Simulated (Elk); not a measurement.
Crystal: GaP.

```
Ga P
1.0
     1.94302    1.12180    6.43081
    -1.94302    1.12180    6.43081
     0.00000   -2.24360    6.43081
Ga P
2 2
Cartesian
  0.0000 0.0000 10.8930
  0.0000 0.0000 8.3994
  0.0000 0.0000 18.1853
  0.0000 0.0000 1.1072
```

Measurements of this composition are mostly on another form, of space group No. 216.

Base run:

* Program: Elk 11.2.3 (patched build)
* Functional: TB-mBJ
* Potentials or basis: APW+lo
* rgkmax: 8
* k mesh: 6 × 6 × 6
* Occupations: fermi-dirac, width 0.05 eV
* Spin: no spin polarisation

Its results: band gap on the k mesh 1.50 eV, indirect (least direct gap 1.73 eV).

Question: The run is repeated on the same cell with these changes: functional from TB-mBJ to PBEsol; tasks from [0, 21] to [0, 21, 33, 43, 53]. What comes out?

Answer: Band gap on the k mesh 0.73 eV, indirect (least direct gap 1.02 eV).

Caveats: some core charge leaks from the spheres; this is a model potential without an energy functional, so only levels have meaning (some runs).

A k mesh can miss the band edges.

Wall times with 4 atoms in the input: PBEsol band structure, 82 s; TB-mBJ band structure, 4.6 min. They ran on 4 threads of Arm Neoverse V2. Launch command: `OMP_NUM_THREADS=4 elk`. Each time covers all that its run computed. The hosts were shared with other jobs.
